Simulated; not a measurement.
Where the states of ScAs lie

```
Sc As
1.0
     0.00000    2.74350    2.74350
     2.74350    0.00000    2.74350
     2.74350    2.74350    0.00000
Sc As
1 1
Direct
  0.00000 0.00000 0.00000
  0.50000 0.50000 0.50000
```

The conventional cell has a = 5.487 Å, b = 5.487 Å, c = 5.487 Å, α = 90.00°, β = 90.00°, γ = 90.00°. Sc (atom 1) is surrounded by 6 As at 2.74 Å. Around As (atom 2) lie 6 Sc at 2.74 Å.

The cell is COD entry 9008711, as deposited and not checked against the literature; nothing was relaxed. It differs from other determinations.

All numbers below come from DFT, PBE, all-electron LAPW, scalar-relativistic.

Settings: a Γ-centred 10×10×10 k mesh, Fermi–Dirac smearing of 0.08 eV, basis error target 0.5 meV/atom, no spin polarisation.

Question: Which of the resolved shells contributes most within 0.3 eV of the Fermi level?

Answer: Sc 3d, with 62 % of all states there; As 4p follows with 34 %.

Question: Where is the centre of the filled Sc 3d states between -14 eV and the top of the filled states?

Answer: -2.86 eV from the Fermi level.

Question: Tabulate the density of states.

Answer: States per eV and cell, averaged over 0.4 eV, from -5.0 to 0.4 eV, with energies (bin centres) from the Fermi level; empty bins are left out. The partial columns, the largest 4 alone, are projections on Löwdin-orthogonalised atomic shells (those that the program's projection atoms carry: the occupied ones and, for some elements, an empty d or f shell; other empty shells have no column), summed over atoms of an element. Weights on diffuse s and p shells depend on that basis and aren't pure angular character.
```tsv
E (eV)	total	As 4p	Sc 3d	Sc 4s	As 4s
-4.9	0.01	0.01	0.00	0.00	0.00
-4.5	0.38	0.24	0.07	0.06	0.01
-4.1	0.88	0.58	0.16	0.12	0.02
-3.7	2.27	1.66	0.33	0.19	0.04
-3.3	0.70	0.48	0.13	0.05	0.03
-2.9	0.97	0.70	0.20	0.02	0.02
-2.5	1.44	1.00	0.38	0.02	0.02
-2.1	1.87	1.20	0.60	0.03	0.01
-1.7	3.65	2.25	1.32	0.02	0.01
-1.3	1.60	1.06	0.50	0.01	0.01
-0.9	0.75	0.48	0.25	0.00	0.00
-0.5	0.30	0.17	0.12	0.00	0.00
-0.1	0.23	0.09	0.13	0.00	0.00
0.3	0.31	0.07	0.23	0.00	0.00
```

Run time: the run behind this (2 atoms in its input) needed 12 s on one thread (processor not recorded). The program was a development build.
